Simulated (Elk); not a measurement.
Turning relativity up and down in ScAl

```
CELL_PARAMETERS angstrom
3.37035 0.00000 0.00000
0.00000 3.37035 0.00000
0.00000 0.00000 3.37035
ATOMIC_POSITIONS crystal
Sc 0.50000 0.50000 0.50000
Al 0.00000 0.00000 0.00000
```

The cell is Materials Project entry mp-331, used as a structure alone.

All numbers are LDA results (scalar-relativistic) from Elk 11.2.3 (with local patches), with a Γ-centred 9×9×9 k mesh, Fermi–Dirac smearing of 0.054 eV, R·Kmax = 7.5, lmax = 8, sphere radii Sc 2.64, Al 2.42 bohr, no spin polarisation. Methods: all-electron APW+lo with Dirac cores.

Elk's basis wasn't converged run by run.

The speed of light is multiplied by the factor in the first column at a fixed cell: 100 is the non-relativistic limit, and factors under 1 make relativity stronger than in nature. Core levels are depths below the Fermi level (valence top where gapped); d and s states are counted within 12 eV under the Fermi level.

```
c/c0  N(EF), interpolated DOS (states/eV/atom)  Sc 2s (eV)  Sc 2p splitting (eV)  centre of filled d (eV)  filled s in the sphere (e)  sphere electrons − Z, Sc
0.75                                      0.42       470.9                  8.31                    -1.74                        0.25                    -1.379
 0.9                                      0.42       468.2                  5.73                    -1.74                        0.24                    -1.374
   1                                      0.42       467.1                     ?                    -1.73                        0.24                    -1.372
   5                                      0.41       462.4                  0.18                    -1.72                        0.24                    -1.363
 100                                      0.41       462.2                  0.00                    -1.72                        0.24                    -1.363
```

(1) Give the missing entry: row "1", column "Sc 2p splitting (eV)".

(2) How does the Sc 2p splitting scale with c?

Answers

(1) 4.63.

(2) From c/c0 = 0.75 to 5 it falls from 8.31 to 0.18 eV, a power of c^-2.01. First-order theory gives c^−2, which holds well here.

Time and hardware: 5 timed runs behind this (inputs of 2 atoms) took 8.5 to 9.1 s of wall time each (median 8.6 s), on one thread of AMD EPYC 9R45 (Zen 5). Launch command: `OMP_NUM_THREADS=1 elk`. The hosts were shared, so the times are rough.
